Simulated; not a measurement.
Runs of the program on InP. The structure is hexagonal, space group P6_3mc (No. 186). The conventional cell has a = 4.168 Å, b = 4.168 Å, c = 6.840 Å, α = 90.00°, β = 90.00°, γ = 120.00°. In (site symmetry 3m) has 4 P at 2.55 to 2.56 Å as nearest neighbours. Around P (site symmetry 3m) lie 4 In at 2.55 to 2.56 Å. Measurements of this composition are mostly on another form, of space group No. 216.

| task | level | cell | k mesh | smearing | atoms under strain | gap on the mesh (eV) | pressure (GPa) | relaxed volume (Å³/atom) |
| --- | --- | --- | --- | --- | --- | --- | --- | --- |
| relaxation of cell and atoms | BLYP+D3(BJ) | relaxed | 7 × 7 × 4 | fermi-dirac 0.05 eV | - | 0.50 | 0.0 | 25.80 |
| single point | LDA | as given | 7 × 7 × 4 | gaussian 0.05 eV | - | 0.42 | -2.6 | - |
| relaxation of cell and atoms | PBEsol+D4 | relaxed | 7 × 7 × 4 | fermi-dirac 0.05 eV | - | (a) | 0.0 | (c) |
| elastic constants | LDA | as given | 5 × 5 × 3 | fixed | relaxed | 0.41 | -2.6 | - |
| relaxation of cell and atoms | PBEsol+D3(BJ) | relaxed | 7 × 7 × 4 | fermi-dirac 0.05 eV | - | (b) | 0.0 | 24.67 |

Alike in all rows: potentials or basis built-in PAW; no spin polarisation; cutoff (eV) 420.

Task: Fill in the values left out.

Result: (a) 0.73; (b) 0.79; (c) 24.94.

Caveats: odd divisions of the mesh miss points on the zone boundary, where band edges often lie, so the gap on the mesh can be too wide; spin-orbit coupling is left out, which moves the levels of the heavy elements; the PAW data sets come from PBE, with cores solved anew for the run's functional, which leaves a small shift of forces and pressure; the plane-wave basis is chosen anew once the cell has moved, so the energies of steps on either side of that aren't comparable (some runs).

A k mesh can miss the band edges, and the runs leave out spin-orbit coupling on In.

Runs at the PBE level aren't shown here.

Wall time of the runs with 4 atoms in the input: LDA single point, 5.3 s; BLYP+D3(BJ) cell relaxation, 23 s; PBEsol+D4 cell relaxation, 28 s; PBEsol+D3(BJ) cell relaxation, 31 s; LDA elastic-constant run, 2.4 min. They ran on 2 threads of AMD EPYC (Zen 3). Launch command: `dft run input.yaml --threads 2 --pin off --max-ram 5632MiB --backend cpu --events-out ev --progress --plain --runs-dir out`. This isn't a like-for-like benchmark. The hosts were shared, and the program was a development build.
